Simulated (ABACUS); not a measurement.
Runs of ABACUS 3.10.1 on Fe2O3 (Hematite). Symmetry: R-3c, No. 167, trigonal system. The conventional cell has a = 5.038 Å, b = 5.038 Å, c = 13.772 Å, α = 90.00°, β = 90.00°, γ = 120.00°. Fe (site symmetry 3) is surrounded by 6 O at 1.95 to 2.12 Å. O (site symmetry 2) is surrounded by 4 Fe at 1.95 to 2.12 Å. 

| spin | mixing share | symmetry key | mesh quality | gap on the mesh (eV) | pressure (GPa) | moment (μB) | largest force (eV/Å) |
| --- | --- | --- | --- | --- | --- | --- | --- |
| collinear, antiferromagnetic start | 0.4 | 0 | not flagged | 0.82 | 0.4 | 0.00 | 0.19 |
| collinear, ferromagnetic start | 0.4 | 1 | coarse | none | 2.2 | 16.28 | 0.59 |
| collinear, ferrimagnetic start | 0.4 | 0 | not flagged | 0.82 | 0.4 | 0.00 | 0.19 |
| off | 0.7 | 1 | coarse | none | (b) | - | (a) |

Alike in all rows: task single point; level PBE; potentials or basis PseudoDojo NC SR 0.4.1 PBE standard, DZP LCAO (the cutoffs set its grid); cell as given; k mesh 4 × 4 × 4; cutoff (eV) 1361; smearing fermi-dirac 0.05 eV.

**Question.** Fill in the values left out.

**Answer.** (a) 0.54; (b) -26.2.

Caveats: some runs use coarse meshes; the atomic orbitals were generated for these runs and aren't a published set; the basis of atomic orbitals isn't converged, which shifts pressures, moduli and gaps; semilocal functionals often make such compounds metallic where correlation or magnetic order opens a gap, which also shifts bond lengths (some runs).

A k mesh can miss the band edges.

A gap of «none» marks a metal or a gap under the smearing width.

Timing: 4 timed runs behind this (PBE single point; inputs of 10 atoms) took 25 to 73 s of wall time each, on 4 MPI ranks of Intel Xeon 6975P-C (Granite Rapids). The hosts were shared, so the times are rough.
